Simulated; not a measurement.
A calculation with the unnamed code. Plane-wave DFT: natural occupations of the f shells on orthogonalised atomic orbitals at the end of the run, rising, by spin; atoms or cell relaxed as the task says.

```
cell
1.0
     2.5539    4.4234   -4.0004
    -2.5539   -4.4234   -4.0004
    -7.6616    4.4234    0.0000
Al Cu Gd
4 16 4
Direct
  0.5000 0.5000 0.3333
  0.7500 0.2500 0.8333
  0.2500 0.7500 0.8333
  0.0000 0.0000 0.3333
  0.0000 0.0000 0.6667
  0.2500 0.7500 0.1667
  0.7500 0.2500 0.1667
  0.5000 0.5000 0.6667
  0.2500 0.2500 0.5013
  0.5000 0.0000 0.0013
  0.0000 0.5000 0.0013
  0.7500 0.7500 0.5013
  0.3740 0.1260 0.7493
  0.6240 0.8760 0.2493
  0.1240 0.3760 0.2493
  0.8740 0.6260 0.7493
  0.1260 0.3740 0.7493
  0.3760 0.1240 0.2493
  0.8760 0.6240 0.2493
  0.6260 0.8740 0.7493
  0.7500 0.2500 0.5000
  0.0000 0.0000 0.0000
  0.5000 0.5000 0.0000
  0.2500 0.7500 0.5000
```

Starting moments (μB): Gd number 1 7.71, Gd number 2 7.71, Gd number 3 7.71, Gd number 4 7.71; others 0.

cell charge: 0 e
spin: collinear
scf start: atoms
lower state search: off
functional: PBEsol
wave cutoff: 420 eV
k mesh: 4, 4, 4
k shift: 0, 0, 0 mesh steps
gaussian smearing: 0.05 eV
task: single point

Question: How are the f shells occupied at the end?

Answer: 

```tsv
shell atom	shell element	shell spin	shell occupation 1 (e)	shell occupation 2 (e)	shell occupation 3 (e)	shell occupation 4 (e)	shell occupation 5 (e)	shell occupation 6 (e)	shell occupation 7 (e)
21	Gd	up	1	1	1	1	1	1	1
21	Gd	down	0.01	0.01	0.02	0.02	0.02	0.02	0.03
22	Gd	up	1	1	1	1	1	1	1
22	Gd	down	0.01	0.01	0.02	0.02	0.02	0.02	0.03
23	Gd	up	1	1	1	1	1	1	1
23	Gd	down	0.01	0.01	0.02	0.02	0.02	0.02	0.03
24	Gd	up	1	1	1	1	1	1	1
24	Gd	down	0.01	0.01	0.02	0.02	0.02	0.02	0.03
```

Caveats: Gd without a U keeps its half-filled shell, but its 4f levels lie too near the Fermi level; occupations loosely converged; open f or d shells may hold a state above the lowest.

Timing: the PBEsol single point behind this (24 atoms in its input) took 3.4 min (wall time) on 8 threads of Arm Neoverse V1, with a peak memory of 5.1 GiB. The command was `dft run input.yaml --threads 8 --pin off --max-ram 14336MiB --backend cpu --events-out ev --progress --plain --runs-dir out`. The host was shared, and the program was a development build.
